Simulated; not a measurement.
## Field gradients of Na3VH6O7 from run to run

Cell of run 1: a computed structure from the Materials Project (it need not be an observed phase), atoms as given.

Space group R3:H (No. 146); a = 8.5624, c = 7.8195 Å, γ = 120.00°.

```
site  Wyckoff  site symmetry       x       y       z
  Na       9b              1  0.2142  0.9815  0.4101
   V       3a             3.  0.0000  0.0000  0.9974
  H5       9b              1  0.1684  0.2041  0.7152
  H8       9b              1  0.3277  0.3397  0.5958
 O11       3a             3.  0.0000  0.0000  0.2183
 O12       9b              1  0.4207  0.8854  0.5791
 O15       9b              1  0.2333  0.2092  0.6063
```

One atom of each set is listed; the run and its k-mesh use a cell of 17 atoms with edges of 5.59, 5.59, 5.59 Å.

Relaxed positions (PBE, cell held):

Na (0.2123, 0.9829, 0.4068)
V (0.0000, 0.0000, 0.9977)
H5 (0.1669, 0.2031, 0.7161)
H8 (0.3220, 0.3405, 0.5966)
O11 (0.0000, 0.0000, 0.2160)
O12 (0.4225, 0.8833, 0.5816)
O15 (0.2301, 0.2094, 0.6059)

All runs are DFT with the program (plane waves and PAW, scalar-relativistic unless spin–orbit coupling is named, Γ-centred meshes, Fermi–Dirac smearing where given) in this cell.

Run 1: PBE, atoms as given; 420 eV, 5×5×5 k-points, smearing 0.02 eV.
Run 2: PBE, atoms relaxed; 420 eV, 5×5×5 k-points, smearing 0.02 eV.
Run 3: r2SCAN, at the relaxed atoms; 500 eV, 5×5×5 k-points, smearing 0.02 eV.
Run 4: LDA, at the relaxed atoms; 420 eV, 5×5×5 k-points, smearing 0.02 eV.

```tsv
run	V V_zz (η)	H8 V_zz (η)	O11 V_zz (η)	O12 V_zz (η)	O15 V_zz (η)
1	-3.01 (0.00)	2.88 (0.11)	1.54 (0.00)	1.61 (0.85)	-12.17 (0.84)
```

The results of the other runs, out of order. V_zz in 10²¹ V/m²; 5 of the 7 sets of like atoms are followed.

```tsv
result	V V_zz (η)	H8 V_zz (η)	O11 V_zz (η)	O12 V_zz (η)	O15 V_zz (η)
A	-2.77 (0.00)	2.99 (0.10)	1.04 (0.00)	-1.22 (0.78)	-11.13 (0.83)
B	-2.75 (0.00)	2.92 (0.11)	1.41 (0.00)	1.34 (0.99)	-12.04 (0.81)
C	-2.73 (0.00)	2.82 (0.12)	1.69 (0.00)	1.61 (0.84)	-12.45 (0.80)
```

Question: Which result belongs to which run?

Answer: A is run 4, B is run 2, C is run 3. Taken one at a time, the functional (between the two that differ most) moves the tensors on these sites by up to 1.32 (largest principal value of the change, on O15), the positions of the atoms (as given or relaxed) by 0.77 (O15). On some sites the largest principal value moves to another axis from run to run, and the sign of V_zz can flip with it.

The lattice is static: at room temperature water may turn and average the couplings of its hydrogen. In runs 1, 3, 4 the atoms aren't at the calculated equilibrium (largest force 0.79, 0.45, 0.58 eV/Å). The cell isn't the equilibrium one in run 4 (calculated pressure -5 GPa), and the entry's cell may itself be off.

Timing: 4 timed runs behind this (inputs of 17 atoms) needed 32 s to 2.7 min of wall time each, on one thread of Intel Xeon Platinum 8259CL (Skylake/Cascade Lake). Launch command: `dft run input.yaml --threads 1 --pin off --max-ram 2560MiB --backend cpu --events-out ev --progress --plain --runs-dir out`. The hosts were shared, and the program was a development build.
